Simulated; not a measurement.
# NbH under strains and displacements

Method: DFT PBEsol, scalar-relativistic, plane waves, PAW.

Settings: cutoff 420 eV, Γ-centred mesh 14×14×16 on the computed 2-atom cell, Gaussian smearing of 0.10 eV; no spin polarisation.

Reference cell:

```xyz
2
Lattice="-1.6070 1.6070 1.9843 1.6070 -1.6070 1.9843 1.6070 1.6070 -1.9843" Properties=species:S:1:pos:R:3 pbc="T T T"
Nb    0.0000    0.0000    0.0000
H     0.0000    0.0000    1.9843
```

Each variant moves atoms of this cell by the vectors given, if any (Å), and then applies a symmetric strain (tensor components, Cartesian axes). The reference cell isn't relaxed at this level. Energies are per atom at zero smearing, counted from the lowest variant. Pressure is positive in compression.

1. strain (xx yy zz yz xz xy, %) 2.86 -1.06 1.02 -0.23 -0.76 -0.28; moves: Nb1 (-0.044, 0.141, 0.201); H2 (0.044, -0.141, -0.201)
2. strain (xx yy zz yz xz xy, %) 4.46 4.46 5.94 -2.00 -2.00 -1.14
3. strain (xx yy zz yz xz xy, %) 0.27 -1.88 1.98 -0.16 0.58 -0.03; moves: Nb1 (0.022, -0.074, 0.129); H2 (-0.022, 0.074, -0.129)
4. strain (xx yy zz yz xz xy, %) 3.86 -1.34 0.06 2.28 -0.59 -1.48; moves: Nb1 (-0.008, -0.027, -0.053); H2 (0.008, 0.027, 0.053)

| result | ΔE (meV/atom) | P (GPa) | largest force (eV/Å) |
| --- | --- | --- | --- |
| A | 88.5 | -3.39 | 2.13 |
| B | 132.1 | -25.98 | 0.00 |
| C | 308.8 | 0.28 | 4.04 |
| D | 0.0 | -10.26 | 0.96 |

Which variant gave which result?

A is 3, B is 2, C is 1, D is 4.

Run times: 4 timed runs behind this (PBEsol single point; inputs of 2 atoms) needed 7.5 to 18 s of wall time each, on one thread (processor not recorded). Launch command: `dft run input.yaml --threads 1 --pin off --max-ram 1331MiB --backend cpu --events-out ev --progress --plain --runs-dir out`. The program was a development build.
